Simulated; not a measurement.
**K-39 NMR of the central transition in K₃AsSe₄**

Cell: a Materials Project structure (computed, not necessarily an observed phase), taken as it stands.

Space group Pnma (No. 62); a = 9.4898, b = 10.9881, c = 9.9091 Å.

```
site  Wyckoff  site symmetry       x       y       z
  K1       4c            .m.  0.6402  0.2500  0.4191
  K5       8d              1  0.5682  0.9548  0.1948
  As       4c            .m.  0.7224  0.2500  0.9762
Se17       8d              1  0.8498  0.4246  0.0288
Se25       4c            .m.  0.6758  0.2500  0.7463
Se29       4c            .m.  0.5085  0.2500  0.0943
```

One atom of each set is listed.

Level of theory: DFT, PBE, plane waves and PAW, scalar-relativistic, 420 eV cutoff, Γ-centred 3×3×3 k-points, Fermi–Dirac smearing 0.02 eV.

K-39 has I = 3/2 and Q = 60.30 mb (Pyykkö 2018); at 16.4 T its Larmor frequency is ν₀ = 32.6 MHz. Only the quadrupole interaction is simulated: positions count from each site's isotropic chemical shift, and J coupling is left out, as are shift anisotropy and dipolar coupling, which fast spinning averages.

Simulated pattern of one K site (fast magic-angle spinning, Gaussian broadening 0.3 kHz):

```tsv
offset (kHz)	height
-8.496	0
-8.266	0
-8.036	4
-7.805	8
-7.575	9
-7.345	15
-7.115	19
-6.884	20
-6.654	21
-6.424	21
-6.194	22
-5.963	23
-5.733	25
-5.503	26
-5.272	28
-5.042	30
-4.812	33
-4.582	44
-4.351	78
-4.121	100
-3.891	89
-3.661	85
-3.430	91
-3.200	77
-2.970	63
-2.740	55
-2.509	50
-2.279	46
-2.049	42
-1.819	40
-1.588	37
-1.358	36
-1.128	34
-0.898	32
-0.667	31
-0.437	30
-0.207	26
0.024	10
0.254	1
0.484	0
```

(1) Which |C_Q| and η does the pattern imply?

## Answers

(1) The pattern spans 8.00 kHz before broadening and its centre of gravity is at -3.53 kHz, which fixes P_Q; the places of the horns and steps fix η. That gives P_Q = 2.15 MHz, |C_Q| = 1.94 MHz and η = 0.81, the values that the calculation gives site K5 (7 Se at 3.28–3.71 Å; also 1 K at 3.99 Å). The other sites have |C_Q| = 1.27 MHz. The sign of C_Q can't be read from the pattern.

The largest force is 0.4 eV/Å, so the atoms aren't at the calculated equilibrium and relaxing them would move these values.

The run took 4.4 min of wall time (4.4 min of CPU time) and 2.2 GiB at its peak, on 1 thread of Arm Neoverse V2 (aarch64; 8 cores open to the job, memory cap 3.0 GiB, no GPU), a shared host with a load of 0.5 a core.
